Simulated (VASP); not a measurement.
# From VASP inputs to the unnamed code: CaMg₂Bi₂ (strained database structure)

INCAR

```
ENCUT = 520
ISMEAR = -1
IBRION = -1
NSW = 0
NBANDS = 30
SIGMA = 0.02
PREC = Accurate
EDIFF = 1E-7
LCHARG = .FALSE.
GGA = PE
ISIF = 2
LASPH = .TRUE.
LREAL = .FALSE.
NELM = 120
LWAVE = .FALSE.
```

KPOINTS

```
KPOINTS created by Atomic Simulation Environment
0
Gamma
6 6 4
0 0 0
```

KPOINTS_OPT

```
special points
7
Reciprocal
0.0000000000 0.0000000000 0.0000000000 1
0.5000000000 0.0000000000 0.0000000000 1
0.3333333333 0.3333333333 0.0000000000 1
0.0000000000 0.0000000000 0.5000000000 1
0.5000000000 0.0000000000 0.5000000000 1
0.3333333333 0.3333333333 0.5000000000 1
0.0000000000 0.5000000000 0.0000000000 1
```

POSCAR

```
Ca Mg Bi
 1.0000000000000000
     4.5535965759989399    0.0000000000000000    0.0000000000000000
    -2.2767982879994699    3.9435303134009190    0.0000000000000000
     0.0000000000000000    0.0000000000000000    7.3780087544999997
 Ca  Mg  Bi
   1   2   2
Cartesian
 -0.0000000000000000  0.0000000000000000  0.0000000000000000
  2.2767982879994695  1.3145101044669729  2.7465511851123345
 -0.0000000000000001  2.6290202089339458  4.6314575693876652
 -0.0000000000000001  2.6290202089339458  1.7468138096881882
  2.2767982879994695  1.3145101044669729  5.6311949448118108
```

VASP ran with the recommended PBE PAW datasets (44 valence electrons in the cell).

Write an unnamed-code input for this cell and level of theory.



```yaml
crystal:
  lattice:
    - [4.553596576, 0.0, 0.0]
    - [-2.276798288, 3.9435303134, 0.0]
    - [0.0, 0.0, 7.3780087545]
  atoms:
    - { symbol: Ca, position: [0.0, 0.0, 0.0] }
    - { symbol: Mg, position: [0.6666666667, 0.3333333333, 0.3722618496] }
    - { symbol: Mg, position: [0.3333333333, 0.6666666667, 0.6277381504] }
    - { symbol: Bi, position: [0.3333333333, 0.6666666667, 0.2367595198] }
    - { symbol: Bi, position: [0.6666666667, 0.3333333333, 0.7632404802] }
kpoints:
  mp_grid: { grid: [6, 6, 4] }
  band_path:
    path:
      - [0.0, 0.0, 0.0]
      - [0.5, 0.0, 0.0]
      - [0.3333333333, 0.3333333333, 0.0]
      - [0.0, 0.0, 0.5]
      - [0.5, 0.0, 0.5]
      - [0.3333333333, 0.3333333333, 0.5]
      - [0.0, 0.5, 0.0]
    npoints: 1
hamiltonian:
  xc: pbe
scf:
  occupations: { method: fermi_dirac, width: 0.02 }
  n_extra_bands: 5
output:
  forces: true
  stress: true
  eigenvalues: true
```

Other inputs would serve too.

|  | VASP | unnamed code |
| --- | --- | --- |
| gap between bands v and c | 0.65 eV | 0.65 eV |
| least direct gap | 1.06 eV | 1.08 eV |
| pressure | 7.2 GPa | 7.2 GPa |
| largest force | 0.15 eV/Å | 0.17 eV/Å |

Datasets and cutoffs are each program's own. VASP's cell holds 44 valence electrons and the unnamed code's 60. The unnamed code's stress includes a Pulay correction; VASP's doesn't.

Run time: the PBE single point behind this (5 atoms in its input) needed 1.7 min on one MPI rank of Intel Xeon Platinum 8488C. Launch command: `mpirun -np 1 vasp_std`. The host was shared, so the time is rough.
